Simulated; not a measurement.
# Ga2Pt: further runs on the relaxed cell

An exercise on one series of results from a longer session: the logs are not shown, and one member is left open.

Computed with an electronic-structure code (DFT PBE, scalar-relativistic, plane waves, PAW, unless a step's input says otherwise).

1 further run of the same task is left out (set aside as unsound or not needed).

### The structure to begin with

It takes space group Fm-3m (No. 225, cubic). Conventional cell: a = 6.008 Å, b = 6.008 Å, c = 6.008 Å, α = 90.00°, β = 90.00°, γ = 90.00°. Ga (site symmetry -43m) has 4 Pt at 2.60 Å as nearest neighbours. Around Pt (site symmetry m-3m) lie 8 Ga at 2.60 Å.

Coordinates:

```
Ga Pt
1.0
     0.00000    3.00409    3.00409
     3.00409    0.00000    3.00409
     3.00409    3.00409    0.00000
Ga Pt
2 1
Direct
  0.25000 0.25000 0.25000
  0.75000 0.75000 0.75000
  0.00000 0.00000 0.00000
```

It is the result of an earlier relaxation at this level (volume 18.07 Å³/atom; gap on the mesh: none (metal)).

Set-up of the first run:

Input file input.yaml:

```yaml
crystal:
  lattice:
    - [0.0, 3.0040912054, 3.0040912054]
    - [3.0040912054, 0.0, 3.0040912054]
    - [3.0040912054, 3.0040912054, 0.0]
  atoms:
    - { symbol: Ga, position: [0.25, 0.25, 0.25] }
    - { symbol: Ga, position: [0.75, 0.75, 0.75] }
    - { symbol: Pt, position: [0.0, 0.0, 0.0] }
basis:
  ecutwfc: 420
kpoints:
  mp_grid: { grid: [12, 12, 12] }
  band_path:
    path:
      - [[0.0, 0.0, 0.0], [0.5, 0.0, 0.5], [0.625, 0.25, 0.625]]
      - [[0.375, 0.375, 0.75], [0.0, 0.0, 0.0], [0.5, 0.5, 0.5], [0.5, 0.25, 0.75], [0.5, 0.0, 0.5]]
    npoints: 14
hamiltonian:
  xc: pbe
scf:
  occupations: { method: gaussian, width: 0.1 }
  n_extra_bands: 7
output:
  forces: true
  stress: true
  eigenvalues: true
  populations: true
  dos: { projected: true, de: 0.02, nscf_kmesh: { grid: [18, 18, 18] } }
  bader: true
```

Started as:

```sh
$ dft run input.yaml --threads 1 --pin off --max-ram 2560MiB --backend cpu --events-out ev --progress --plain --runs-dir out
```

Among the steps run: Electronic structure at the relaxed geometry; The cell as listed, for comparison; Point at V/V0 = 0.97; The cell scaled to 1.03 of its volume; Point at V/V0 = 0.94; The cell scaled to 1.06 of its volume; Volume × 0.91; Volume × 1.10; The cell scaled to 0.88 of its volume.

One of the session's tables, all rows but one given; the rest of the session is left out.

It belongs to the step «Energy against volume». 

| volume (Å³/atom) | energy above the lowest point (meV/atom) | pressure (GPa) |
| --- | --- | --- |
| 15.905 | 119.0 | 20.19 |
| 16.447 | 62.3 | 13.62 |
| 16.989 | 25.7 | 8.18 |
| 17.532 | ? | ? |
| 18.074 | 0.0 | -0.02 |
| 18.616 | 5.4 | -2.94 |
| 19.158 | 19.7 | -5.23 |
| 19.881 | 49.0 | -7.50 |

Estimate the missing values for volume (Å³/atom) = 17.532.

Worked estimate for «energy above the lowest point (meV/atom)». A straight line through the neighbours (16.989, 25.7) and (18.074, 0.0) gives 25.7 + (0.0 − 25.7) × (17.532 − 16.989) / (18.074 − 16.989) = 12.8; a parabola fitted to 4 rows on both sides gives 5.8.

As computed: energy above the lowest point (meV/atom): 5.9; pressure (GPa): 3.67. In «energy above the lowest point (meV/atom)» the line misses by +6.9 and the parabola by -0.1.

Wall-clock times with 3 atoms in the input, where recorded: PBE single point (9 runs), 4.5 to 39 s each on one thread (processor not recorded); PBE cell relaxation, 27 s on one thread of Intel Xeon Platinum 8259CL (Skylake/Cascade Lake). The times give a sense of scale, and aren't a controlled comparison. Some hosts were shared with other jobs. The program was a development build.
